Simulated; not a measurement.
**Ti2C(012) (R-3m bulk, slab 11 Å thick): simulated STM**

The task: relax Ti2C(012) (R-3m bulk, slab 11 Å thick) and compute the vacuum tail of its states by energy, as an STM tip samples it.

Program: an electronic-structure code. Level of theory: DFT PBE, scalar-relativistic, plane waves, PAW. These are calculated values, not measurements.

### Step 1. The system as given

It takes space group Pm (No. 6, monoclinic). Conventional cell: a = 5.132 Å, b = 3.081 Å, c = 31.286 Å, α = 90.00°, β = 90.00°, γ = 90.00°. Ti (site symmetry m) has 1 C at 2.11 Å as nearest neighbours. Ti (site symmetry m) has 2 C at 2.11 Å as nearest neighbours. C (site symmetry m) has 6 Ti at 2.11 Å as nearest neighbours. Around Ti (site symmetry m) lie 3 C at 2.11 Å. Only part of the 15 independent sites is listed.

Coordinates:

```xyz
15
Lattice="3.0814 0.0000 0.0000 0.0000 5.1320 0.0000 0.0000 0.0000 31.2865" Properties=species:S:1:pos:R:3 pbc="T T T"
Ti    0.0000    3.3255   10.0000
Ti    1.5407    0.8814   10.0451
C     0.0000    1.6409   11.2741
Ti    1.5407    2.4004   12.5031
Ti    0.0000    5.0884   12.5482
C     1.5407    0.7158   13.7772
Ti    0.0000    1.4753   15.0062
Ti    1.5407    4.1633   15.0513
C     0.0000    4.9228   16.2803
Ti    1.5407    0.5502   17.5093
Ti    0.0000    3.2382   17.5544
C     1.5407    3.9977   18.7834
Ti    0.0000    4.7572   20.0124
Ti    1.5407    2.3131   20.0575
C     0.0000    3.0726   21.2865
```

Slab cut from the bulk at the bulk's listed lattice constants, lower half held.

### Step 2. Relaxing the atoms

Contents of input.yaml:

```yaml
crystal:
  lattice:
    - [3.08139636, 0.0, 0.0]
    - [0.0, 5.13199585, 0.0]
    - [0.0, 0.0, 31.28646353]
  atoms:
    - { symbol: Ti, position: [0.0, 0.647988, 0.3196270486] }
    - { symbol: Ti, position: [0.5, 0.17175483, 0.3210678453] }
    - { symbol: C, position: [0.0, 0.31974283, 0.3603502808] }
    - { symbol: Ti, position: [0.5, 0.46773084, 0.3996327163] }
    - { symbol: Ti, position: [0.0, 0.99149766, 0.4010735129] }
    - { symbol: C, position: [0.5, 0.13948566, 0.4403559484] }
    - { symbol: Ti, position: [0.0, 0.28747367, 0.4796383839] }
    - { symbol: Ti, position: [0.5, 0.81124049, 0.4810791806] }
    - { symbol: C, position: [0.0, 0.9592285, 0.5203616161] }
    - { symbol: Ti, position: [0.5, 0.1072165, 0.5596440516] }
    - { symbol: Ti, position: [0.0, 0.63098333, 0.5610848482] }
    - { symbol: C, position: [0.5, 0.77897133, 0.6003672837] }
    - { symbol: Ti, position: [0.0, 0.92695933, 0.6396497192] }
    - { symbol: Ti, position: [0.5, 0.45072616, 0.6410905159] }
    - { symbol: C, position: [0.0, 0.59871416, 0.6803729514] }
basis:
  ecutwfc: 420.0
  fft_grid_basis: typed
kpoints:
  mp_grid: { grid: [8, 5, 1] }
hamiltonian:
  xc: pbe
  pseudopotentials: { kind: paw }
scf:
  occupations: { method: gaussian, width: 0.1 }
output:
  forces: true
  eigenvalues: true
efield:
  axis: 3
  dipole_correction: true
  ramp_width: 0.04
relax:
  adjacent_minimum: "off"
  f_tol: 0.04
  max_steps: 40
  constraints: [{ sites: [0, 1, 2, 3, 4, 5, 6, 7] }]
```

Launch:

```sh
dft run input.yaml --threads 2 --pin off --max-ram 4423MiB --backend cpu --events-out ev --progress --plain --runs-dir out
```

The program printed:

```text
Warning: RAYON_NUM_THREADS=2 ignored (pool sized by the plan → 2); use --threads N
Engine: dft, aarch64-unknown-linux-gnu
Pseudopotentials: kind: paw
Pseudopotential: Ti, paw, valence charge 12, recommended cutoff 420 eV (normal), Ti.paw
Pseudopotential: C, paw, valence charge 4, recommended cutoff 420 eV (normal), C.paw
Functional definition: PBE
  parameter kappa = 0.804
  parameter beta = 0.06672455060314922
  exchange = pbe_x(kappa = kappa, mu = beta*pi^2/3)
  correlation = pbe_c(beta = beta)
Crystal: 15 atoms, lattice volume = 494.755 Å³
Basis set: ecut = 420 eV, 9607 PW (Γ), exchange–correlation on 48×72×432 points (8 copies of the dense FFT grid, shifted against one another)
Bands: 85, of which v1, the nominal top of the filled ones, is band 70 counted from 1 (69 counted from 0)
Symmetry: 2 space group operations
Space group: Pm (ITA 6), of the structure as read, at distance tolerance 7.9e-5 Å
k-points: 15 of 40 (time reversal used)
Non-local potential: Ti, projectors of the file, l = 0: 3, l = 1: 2, l = 2: 3, l = 3: 1
Non-local potential: C, projectors of the file, l = 0: 2, l = 1: 2, l = 2: 1
PAW form: soft (Blöchl's): semilocal exchange-correlation on the pseudo side does not see the compensation charge
PAW one-centre angular grid: Ti, 590 points (default); XC on 64 Gauss nodes
PAW one-centre angular grid: C, 110 points (default); XC on 64 Gauss nodes
Initial density: superposition of atomic densities (neutral atoms: chi_scale 0, normalization atom), corrected by the library's trained network
Initial wavefunctions: pseudopotential atomic-orbital guess
Functional: x = pbe(κ = 0.804, μ = 0.2195149727645171), c = pbe(β = 0.06672455060314922)
SCF iter   1: F=—  HF=-26254.287796 eV  |F-HF|=—  |Δ(HF+E_count)|=         —  Δρ=6.14e-3  dr2=2.12e0  ethr=1.77e-3  p=-0.175 e·Å  D=-6.39e-2 V/Å  ΔV_dip=2.00 eV  dr2_dipole=9.59e-1  V_vac-E_F(+/−)=6.18/4.18 eV  ⟨swp⟩=8.1  Hψ=5774  notcnv=0
efield: sawtooth ramp at fractional position 0.9800 (placed from the atoms, in the widest stretch of the axis that holds none; the zero of the levels goes with the place), width 0.0400; the density the first Hamiltonian is built on has a dipole p = -0.175 e·Å; the dipole correction subtracts the counter field D = -6.39e-2 V/Å, which shifts the + side's vacuum level by +2.00 eV against the − side's; the planar-averaged density in the ramp window peaks in size at 4.4e-6 e/Å³
preconditioner: auto → LDOS  [metal: Δε(μ)=0.027 eV  Ē_g=4.572 eV  σ=0.100 eV  W_gap=0.15  n_scr=78 (ndim 8)  ℏωp=12.9 eV  f_vac=0.541  D(μ)=13.54/eV (n_scr^D=78)  β→1.0]
SCF iter   2: F=—  HF=-26254.258088 eV  |F-HF|=—  |Δ(HF+E_count)|=   2.97e-2  Δρ=3.75e-3  dr2=1.61e-1  ethr=1.51e-3  p=-0.125 e·Å  D=-4.57e-2 V/Å  ΔV_dip=1.43 eV  dr2_dipole=8.16e-3  V_vac-E_F(+/−)=5.79/4.36 eV  ⟨swp⟩=2.0  Hψ=1888  notcnv=0  defer=53
SCF iter   3: F=—  HF=-26254.245428 eV  |F-HF|=—  |Δ(HF+E_count)|=   1.27e-2  Δρ=1.86e-3  dr2=2.87e-2  ethr=1.15e-4  p=-0.130 e·Å  D=-4.75e-2 V/Å  ΔV_dip=1.49 eV  dr2_dipole=1.40e-3  V_vac-E_F(+/−)=5.85/4.37 eV  ⟨swp⟩=2.0  Hψ=1790  notcnv=0  defer=69
SCF iter   4: F=—  HF=-26254.240967 eV  |F-HF|=—  |Δ(HF+E_count)|=   4.46e-3  Δρ=3.31e-4  dr2=1.21e-3  ethr=2.05e-5  p=-0.127 e·Å  D=-4.65e-2 V/Å  ΔV_dip=1.45 eV  dr2_dipole=5.18e-4  V_vac-E_F(+/−)=5.84/4.38 eV  ⟨swp⟩=2.0  Hψ=1721  notcnv=0  defer=31
SCF iter   5: F=—  HF=-26254.241038 eV  |F-HF|=—  |Δ(HF+E_count)|=   7.13e-5  Δρ=1.32e-4  dr2=1.46e-4  ethr=8.63e-7  p=-0.125 e·Å  D=-4.56e-2 V/Å  ΔV_dip=1.43 eV  dr2_dipole=5.87e-6  V_vac-E_F(+/−)=5.83/4.40 eV  ⟨swp⟩=3.1  Hψ=2326  notcnv=0  defer=31
SCF iter   6: F=—  HF=-26254.241094 eV  |F-HF|=—  |Δ(HF+E_count)|=   5.60e-5  Δρ=5.74e-5  dr2=5.09e-5  ethr=1.05e-7  p=-0.124 e·Å  D=-4.52e-2 V/Å  ΔV_dip=1.41 eV  dr2_dipole=1.84e-7  V_vac-E_F(+/−)=5.83/4.41 eV  ⟨swp⟩=2.0  Hψ=1659  notcnv=0  defer=31
SCF iter   7: F=-26254.241108 eV  HF=-26254.241115 eV  |F-HF|=6.92e-6  |Δ(HF+E_count)|=   2.07e-5  Δρ=3.53e-5  dr2=1.23e-5  ethr=2.86e-8  p=-0.122 e·Å  D=-4.48e-2 V/Å  ΔV_dip=1.40 eV  dr2_dipole=8.95e-7  V_vac-E_F(+/−)=5.83/4.42 eV  ⟨swp⟩=15.8  Hψ=5420  notcnv=0
SCF 1 converged in 7 iterations: F = -26254.241108 eV  dr2 = 1.23e-5
relax step   1: F+E_penalty+E_count = -26254.24110784 eV  Δ(F+E_penalty+E_count) = +0.000e0 eV  max|allowed force component| = 3.385e0 eV/Å  Δτ_max = 0.0000 Å  (7 SCF iters, dr2 threshold 4.00e-5 eV, accepted)
[... 13 lines left out ...]
relax step   2: F+E_penalty+E_count = -26254.74152170 eV  Δ(F+E_penalty+E_count) = -5.004e-1 eV  max|allowed force component| = 1.193e0 eV/Å  Δτ_max = 0.1947 Å  (6 SCF iters, dr2 threshold 1.00e-4 eV, accepted)
[... 10 lines left out ...]
relax step   3: F+E_penalty+E_count = -26254.79936653 eV  Δ(F+E_penalty+E_count) = -5.784e-2 eV  max|allowed force component| = 4.053e-1 eV/Å  Δτ_max = 0.1007 Å  (6 SCF iters, dr2 threshold 8.90e-5 eV, accepted)
[... 8 lines left out ...]
relax step   4: F+E_penalty+E_count = -26254.80674410 eV  Δ(F+E_penalty+E_count) = -7.378e-3 eV  max|allowed force component| = 6.082e-2 eV/Å  Δτ_max = 0.0291 Å  (5 SCF iters, dr2 threshold 1.90e-5 eV, accepted)
[... 9 lines left out ...]
relax step   5: F+E_penalty+E_count = -26254.80733126 eV  Δ(F+E_penalty+E_count) = -5.872e-4 eV  max|allowed force component| = 8.758e-3 eV/Å  Δτ_max = 0.0069 Å  (6 SCF iters, accepted)
SCF converged after 6 iterations
Free energy (F): -26254.807331 eV
Harris-Foulkes:  -26254.807331 eV  (|F-HF|=6.55e-8)
Internal energy: -26254.740611 eV  (E = F + TS)
E sigma→0 (E₀):  -26254.773971 eV
Entropy (-TS):   -0.066720 eV (-4.448 meV/atom)
Fermi energy:    2.504402 eV
Dipole field:    D = -0.026631 V/Å  (p = -0.072814 e·Å, saw-weighted, corrected)
Work function:   Φ+ = 5.2610 eV   Φ− = 4.4278 eV
Levels:          The Fermi level and band energies are counted from a zero that moves with the ramp; work functions are not
--- Per-component energies (eV) ---
  E_band       = -2973.238317
  E_kinetic    = 3167.969943
  E_local      = -222309.861281  (includes V_loc(G=0)·N_el)
  E_nonlocal   = 205.996321
  E_hartree    = 109609.569122
  E_xc         = -1218.152388
  E_vxc        = -1521.502614  (∫ρ·V_xc dr)
  E_paw        = -10966.148486  (= ΣΔE_a)
  E_vpaw       = -1733.348261  (= ΣTr[D̂ρ^β])
  E_aug_tail   = 0.001329  (compensation charges beyond the density's cutoff)
  E_efield     = 0.000970  (sawtooth field / dipole correction)
  E_vefield    = -1.654342  (∫n·V_field dr)
  E_ewald      = 95255.883860
  E_smearing   = -0.066720  (= −TS)
  E_closure    = -0.000000  (closes the sum)
  Σ components = -26254.807331   (vs F -26254.807331, Δ=0.00e0)
--- Forces (eV/Å), atoms counted from 1 ---
  atom   1  Ti     0.00000000    -0.39064468     0.42523596
  atom   2  Ti     0.00000000     0.22032007     0.24111349
  atom   3  C      0.00000000     0.14347901    -0.24903281
  atom   4  Ti     0.00000000    -0.05198547    -0.35174149
  atom   5  Ti     0.00000000     0.06998548    -0.21093175
  atom   6  C      0.00000000    -0.02363362    -0.01230472
  atom   7  Ti     0.00000000     0.05693802     0.08899639
  atom   8  Ti     0.00000000    -0.02457166     0.06102516
  atom   9  C      0.00000000    -0.00315541     0.00311892
  atom  10  Ti     0.00000000    -0.00095823     0.00098413
  atom  11  Ti     0.00000000    -0.00181501     0.00792811
  atom  12  C      0.00000000     0.00875787    -0.00098209
  atom  13  Ti     0.00000000    -0.00838600    -0.00194047
  atom  14  Ti     0.00000000     0.00070719     0.00155333
  atom  15  C      0.00000000     0.00503035    -0.00299647
  max |Σ_I F_I| component: 6.79e-5 eV/Å
--- Band table (eV; the first three rows and the last of 15) ---
  k-point 0: bands = ["-54.5132", "-54.3898", "-54.2349", "-54.1739", "-54.1585", "-54.1368", "-54.1307", "-54.0876", "-54.0790", "-53.7905", "-30.9322", "-30.8780", "-30.8023", "-30.7795", "-30.7208", "-30.7031", "-30.6447", "-30.6180", "-30.5947", "-30.4917", "-30.4906", "-30.4811", "-30.4249", "-30.4127", "-30.3823", "-30.3606", "-30.3464", "-30.3054", "-30.3022", "-30.2953", "-30.2911", "-30.2769", "-30.2550", "-30.2485", "-30.2158", "-30.2112", "-30.1946", "-30.1281", "-30.0037", "-29.9369", "-8.7621", "-8.4313", "-7.9925", "-7.5946", "-6.6460", "-2.4404", "-2.2118", "-2.1816", "-1.9523", "-1.3396", "-1.1097", "-0.7262", "-0.5975", "-0.0922", "-0.0725", "-0.0222", "0.0063", "0.0664", "0.0807", "0.6630", "0.9155", "0.9759", "0.9971", "1.2068", "1.3394", "1.7321", "2.0482", "2.2960", "2.5417", "2.8528", "2.8629", "2.9968", "3.0527", "3.1860", "3.2464", "3.3380", "3.4596", "3.4847", "3.5954", "4.0194", "4.1955", "4.2943", "4.3231", "4.3733", "4.4817"]
[... 3 lines left out ...]
--- Relaxed structure (5 steps of the walk, 5 accepted, 0 SCFs on fresh bases) ---
  F+E_penalty+E_count = -26254.80733126 eV   max|allowed force component| = 8.758e-3 eV/Å
  atoms:
    - { symbol: Ti, position: [0.0, 0.6479880000000001, 0.31962704859999996] }
    - { symbol: Ti, position: [0.5, 0.17175483, 0.32106784529999993] }
    - { symbol: C, position: [0.0, 0.31974283, 0.3603502808] }
    - { symbol: Ti, position: [0.5, 0.46773084000000004, 0.3996327163] }
    - { symbol: Ti, position: [0.0, 0.99149766, 0.4010735129] }
    - { symbol: C, position: [0.5, 0.13948566, 0.4403559484] }
    - { symbol: Ti, position: [0.0, 0.28747367, 0.47963838389999996] }
    - { symbol: Ti, position: [0.5, 0.81124049, 0.48107918059999993] }
    - { symbol: C, position: [0.0, 0.9609803485947901, 0.5203568565383604] }
    - { symbol: Ti, position: [0.5, 0.11008446032550462, 0.5593769368832022] }
    - { symbol: Ti, position: [0.0, 0.6329710681909547, 0.5600882134871997] }
    - { symbol: C, position: [0.5, 0.7792222198193558, 0.6002506946279345] }
    - { symbol: Ti, position: [0.0, 0.9164458872835243, 0.6405911039722532] }
    - { symbol: Ti, position: [0.5, 0.44966001895799074, 0.6411960326394955] }
    - { symbol: C, position: [0.0, 0.5882564198590656, 0.671600053772082] }
```

Run time: 6.2 min. Hardware: 2 threads of Arm Neoverse N1, shared host; peak memory 1.1 GiB.

Relaxation path:

```
step  energy from step 1 (eV/cell)  largest force component (eV/Å)
   1                        0.0000                          3.3854
   2                       -0.5004                          1.1930
   3                       -0.5583                          0.4053
   4                       -0.5656                          0.0608
   5                       -0.5662                          0.0088
```

Step 1 is the start.

The cell repeats along c, and a dipole correction in the vacuum removes the field between the copies.

Atoms 1, 2, 3, 4, 5, 6, 7, 8, counted from 1, stay fixed.

From the log: work function 5.26 eV (top face), 4.43 eV (bottom face); dipole along +c -0.073 e·Å per cell.

(Part 1 of 2 ends here.)
